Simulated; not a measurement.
## PdRh under changes of volume

One of the cells (14.811 Å³/atom); the others are scaled copies at fixed shape and fractional positions:

```
Pd Rh
1.0
     1.37921    0.79629    4.49525
    -1.37921    0.79629    4.49525
     0.00000   -1.59258    4.49525
Pd Rh
1 1
Direct
  0.00000 0.00000 0.00000
  0.50000 0.50000 0.50000
```

The cell comes from a database or a generator and needn't be the stable form of this composition.

```yaml
Program: an electronic-structure code
Functional: r2SCAN
Potentials_or_basis: built-in PAW
Cutoff: "500 eV (not typed: the program's choice for these potentials)"
k_mesh: 11 × 11 × 11
Occupations: fermi-dirac, width 0.05 eV
Spin: no spin polarisation
```

```csv
volume (Å³/atom),energy over the lowest point (meV/atom),pressure (GPa)
13.922,7.05,6.6
14.218,0.00,1.3
14.515,2.13,-3.3
14.811,?,?
15.107,29.49,-11.0
15.403,52.84,-14.1
15.699,81.52,-16.8
```

Task: What does the run at 14.811 Å³/atom give?

Result: Energy over the lowest point 12.30 meV/atom; pressure -7.4 GPa.

Worked out: A Birch-Murnaghan fit of order 3 (a polynomial in V^(-2/3)) to the other rows has its minimum at 14.29 Å³/atom with B0 = V·E''(V) = 231 GPa and B' = 5.4 at fixed shape and positions, which overstates the stiffness. It gives 12.30 meV/atom at 14.811 Å³/atom, against the run's 12.30, and -dE/dV = -7.5 GPa, against -7.4.

Energies are extrapolated to zero smearing.

Caveats: the PAW data sets come from PBE, with cores solved anew for the run's functional, which leaves a small shift of forces and pressure.

Run times: 7 timed runs behind this (r2SCAN single point; inputs of 2 atoms) needed 9.8 to 15 s of wall time each (median 10 s), on 2 threads of AMD EPYC 7R43 (Zen 3). Launch command: `dft run input.yaml --threads 2 --pin off --max-ram 5632MiB --backend cpu --events-out ev --progress --plain --runs-dir out`. The hosts were shared, so the times are rough. The program was a development build.
